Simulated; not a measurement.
All numbers below come from DFT PBE, scalar-relativistic, plane waves, PAW. All cells share a 420 eV cutoff and Γ-centred k meshes spaced about 0.3 Å⁻¹ or finer (0.25 for metals, 2π included). Collinear spin where magnetic atoms keep a moment.

Temperature and zero-point effects are left out.

Two relaxed structures of OsCl4:

A. (no moments)

```
CELL_PARAMETERS angstrom
-3.91927 3.91927 3.91927
3.91927 -3.91927 3.91927
3.91927 3.91927 -3.91927
ATOMIC_POSITIONS crystal
Os 0.00000 0.00000 0.00000
Cl 0.32460 0.32460 0.32460
Cl 0.67540 0.00000 0.00000
Cl 0.00000 0.00000 0.67540
Cl 0.00000 0.67540 0.00000
```

B. (ferromagnetic moments up to 1.0 μB)

```
CELL_PARAMETERS angstrom
4.28312 -4.88963 0.00000
4.28312 4.88963 0.00000
0.00000 0.00000 3.63193
ATOMIC_POSITIONS crystal
Os 0.50000 0.50000 0.50000
Cl 0.76529 0.76529 0.50000
Cl 0.23470 0.23470 0.50000
Cl 0.65941 0.34059 0.00000
Cl 0.34059 0.65941 0.00000
```

Question: Which form is favoured at zero pressure, and by what margin per atom?

Answer: B is lower, by 244 meV/atom. A has space group I-43m (No. 217), 48.2 Å³/atom and a gap of 0.85 eV on its mesh; B has space group Cmmm (No. 65), 30.4 Å³/atom and a gap of 0.58 eV. Counting Cl atoms around Os (those within 1.25 times the shortest such distance or 1.15 times the sum of covalent radii), A has Os 4 and B has Os 6. Their magnetic states differ too, which can make part of the margin. In A, Os is surrounded by 4 Cl at 2.20 Å; around Cl lies 1 Os at 2.20 Å. In B, around Os lie 6 Cl at 2.27–2.39 Å; around Cl on a site of symmetry 2mm lies 1 Os at 2.27 Å; Cl on a site of symmetry m2m has 2 Os at 2.39 Å. Both come from trial cells of a structure search. B has the structure into which a cell as deposited in COD relaxes.

Weakly bound directions are ill-defined at this level, which has no dispersion term (I-43m, Cmmm), and this can change margins and order among such cells. These runs have no spin–orbit coupling, which can matter for Os. Kohn–Sham gaps at this level usually fall short of measured ones. The magnetic state reached may not be the lowest. Trial moments fell under 0.15 μB along the way in I-43m; another start might hold them. Cells relaxed within their symmetry can be saddle points. Some candidate types were left out of the draw beforehand, so a known form may be missing.

Run times: 7 of the runs behind this (PBE cell relaxation; inputs of 5 atoms) needed 18 s to 12 min of wall time each (median 95 s), on one thread of Arm Neoverse V2. Launch command: `dft run input.yaml --threads 1 --pin off --max-ram 2560MiB --backend cpu --events-out ev --progress --plain --runs-dir out`. The hosts were shared, so the times are rough. The program was a development build.
